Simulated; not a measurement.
How Nb converges under different mixers and occupations

We look at Nb: an experimental structure (space group Im-3m), with 1 atom per cell. Source: COD entry 4000950, which need not be the ambient phase.

```
Nb
1.0
    -1.66806    1.66806    1.66806
     1.66806   -1.66806    1.66806
     1.66806    1.66806   -1.66806
Nb
1
Direct
  0.00000 0.00000 0.00000
```

Atoms are numbered from 1 in the order listed.

The calculation used an electronic-structure code, DFT, PBE, PAW, plane waves, scalar-relativistic.

```yaml
Plane-wave_cutoff: 420 eV
k-point_mesh: 11×11×11 (Γ-centred)
Occupations: Gaussian smearing, 0.05 eV
Spin: off
```

The starting density is a sum of atomic densities corrected by a trained network, so it is already close to self-consistency.

The run was started with:
```sh
dft run input.yaml --threads 2 --pin off --max-ram 5120MiB --backend cpu --events-out ev --progress --plain --runs-dir out
```

Machine: 2 threads of Arm Neoverse V1, on a shared host.

One run per row. The search for lower states is off throughout, and rows that name a mixer don't switch to direct minimisation unless they say so. “A, then B” is a new run with the settings A changed by B. Counts include iterations that the program adds to test a close or to solve more bands, and some failed runs stop two short of their limit.

```tsv
settings	iteration limit	outcome	wall time (s)	result against the default run
default SCF settings	default	converged in 6 iterations	0.66	reference
Broyden, β 0.7, preconditioner LDOS	80	converged in 5 iterations	0.47	the same free energy
k-point mesh 6x6x6	80	converged in 6 iterations	0.3	free energy shifted by +12.6 meV/atom, pressure -6.5 GPa against -3.0
Fermi–Dirac width 0.0005 eV, no switch to direct minimisation	80	converged in 6 iterations	0.5	free energy shifted by +1.5 meV/atom, zero-width estimate shifted by +0.2 meV/atom, pressure -2.9 GPa against -3.0
1 band beyond the filled ones	80	converged in 6 iterations	0.46	the same free energy
fixed occupations	80	input refused	0.05	inconsistent input (scf.occupations.method, magnetization): a σ = 0 step fill (method: fixed, [...]
fixed occupations, then Fermi–Dirac smearing of 0.1 eV	80	converged in 6 iterations	0.49	free energy shifted by -27.5 meV/atom, zero-width estimate shifted by -1.8 meV/atom, pressure -3.2 GPa against -3.0
Broyden, β 1.0, history 2, no preconditioner	80	converged in 5 iterations	0.51	the same free energy
Anderson, β 0.8, history 4, no preconditioner	80	converged in 5 iterations	0.51	the same free energy
Anderson, β 0.8, backtracking line search	80	converged in 4 iterations	0.5	the same free energy
Anderson, β 0.02, history 4, no preconditioner	80	converged in 8 iterations	0.53	the same free energy
mesh with a zero	default	input refused	0.05	invalid value for `kpoints.mp_grid.grid`: each dimension must be in 1..=255
```

With the default settings (MSR1 mixing, preconditioner none) the run converges, with no gap on the k-mesh. At the default threshold and band count the same state takes 4 iterations at best (“Anderson, β 0.8, backtracking line search”) and 8 at worst (“Anderson, β 0.02, history 4, no preconditioner”). 2 of 12 runs gave no result.
